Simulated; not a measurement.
# AlN: the cell at several levels of theory

How does the equilibrium cell of AlN in the wurtzite structure depend on the functional? It is relaxed with PBE, r2SCAN, PBEsol, LDA and HSE06.

The runs shown are made with an electronic-structure code. PAW datasets, plane waves, zero pressure. Spin-unpolarised throughout; all numbers are computed.

**1. The structure to begin with**

This is the cell as the run starts from it, not yet at rest; its lengths are not the crystal's.

The symmetry is P6_3mc (No. 186, hexagonal); conventional cell a = 2.925 Å, c = 4.777 Å, 8.85 Å³ an atom. Near Al stand 4 N at 1.79 Å; near N stand 4 Al at 1.79 Å.

As a file:

```cif
data_structure
_symmetry_space_group_name_H-M 'P6_3mc'
_symmetry_Int_Tables_number 186
_cell_length_a 2.9252
_cell_length_b 2.9252
_cell_length_c 4.7768
_cell_angle_alpha 90.000
_cell_angle_beta 90.000
_cell_angle_gamma 120.000
_cell_volume 35.40
loop_
_atom_site_label
_atom_site_type_symbol
_atom_site_symmetry_multiplicity
_atom_site_Wyckoff_symbol
_atom_site_fract_x
_atom_site_fract_y
_atom_site_fract_z
_atom_site_occupancy
Al1 Al 2 b 0.33333 0.66667 0.00000 1
N1 N 2 b 0.33333 0.66667 0.37500 1
```

**2. Relaxing with PBE**

input.yaml reads:

```yaml
crystal:
  lattice:
    - [2.9251806508, 0.0, 0.0]
    - [-1.4625903254, 2.5332807543, 0.0]
    - [0.0, 0.0, 4.7768200028]
  atoms:
    - { symbol: Al, position: [0.3333333333, 0.6666666667, 0.0] }
    - { symbol: Al, position: [0.6666666667, 0.3333333333, 0.5] }
    - { symbol: "N", position: [0.3333333333, 0.6666666667, 0.375] }
    - { symbol: "N", position: [0.6666666667, 0.3333333333, 0.875] }
kpoints:
  mp_grid: { grid: [12, 12, 6] }
hamiltonian:
  xc: pbe
scf:
  occupations: { method: fermi_dirac, width: 0.02 }
relax:
  f_tol: 0.005
  cell: {}
```

The run is started by

```bash
dft run input.yaml --threads 4 --pin off --max-ram 7372MiB --backend cpu --events-out ev --progress --plain --runs-dir out
```

The runs that follow: r2SCAN: cell and atoms; Relaxation with PBEsol; Relaxing with LDA; Relaxing with HSE06.

Q: Predict the outcome of this session. Wanted: for each run, a; c; volume; space group; SCF geometries.

As calculated:

| level | a (Å) | c (Å) | volume (Å³/atom) | space group | SCF geometries |
| --- | --- | --- | --- | --- | --- |
| PBE | 3.130 | 5.018 | 10.645 | P6_3mc | 10 |
| r2SCAN | 3.107 | 4.979 | 10.403 | P6_3mc | 5 |
| PBEsol | 3.114 | 4.984 | 10.462 | P6_3mc | 7 |
| LDA | 3.089 | 4.943 | 10.211 | P6_3mc | 8 |
| HSE06 | 3.105 | 4.968 | 10.371 | P6_3mc | 4 |

What this shows: The first relaxation changed the volume by +20.3 % from the start. LDA gives the smallest cell and PBE the largest; they differ by 4.3 % in volume, a mean of 1.4 % in length. A measured a is 3.11197 Å (a printed reference work, monograph); the misses are PBE +0.6 %, r2SCAN -0.2 %, PBEsol +0.1 %, LDA -0.7 %, HSE06 -0.2 %. A measured c is 4.9808 Å (quoted in “Self-assembly of well-separated AlN nanowires directly on sputtered metallic TiN films”, 2019, arxiv:1910.07391); the misses are PBE +0.7 %, r2SCAN -0.0 %, PBEsol +0.1 %, LDA -0.8 %, HSE06 -0.2 %. The calculation is for a static lattice, without the thermal expansion and zero-point motion that a measured cell holds. The meshes differ: PBE 12×12×6, r2SCAN 12×12×6, PBEsol 12×12×6, LDA 12×12×6, HSE06 6×6×4.

**Sources of the measured values.**

A printed reference work, monograph reports, for a bulk crystal of AlN: lattice constant a 3.11197 ± 0.00002 Å.

“Self-assembly of well-separated AlN nanowires directly on sputtered metallic TiN films”, 2019, arxiv:1910.07391 quotes, for a bulk crystal of AlN: lattice constant c 4.9808 Å.

Wall time of the runs with 4 atoms in the input: PBEsol relaxation, 8.2 s; LDA relaxation, 9.8 s; r2SCAN relaxation, 14 s; PBE relaxation, 14 s; HSE06 relaxation, 36 s. They ran on 4 threads of Intel Xeon Platinum 8259CL (Skylake/Cascade Lake). Each time covers all that its run computed. The hosts were shared, so the times are rough. The program was a development build.
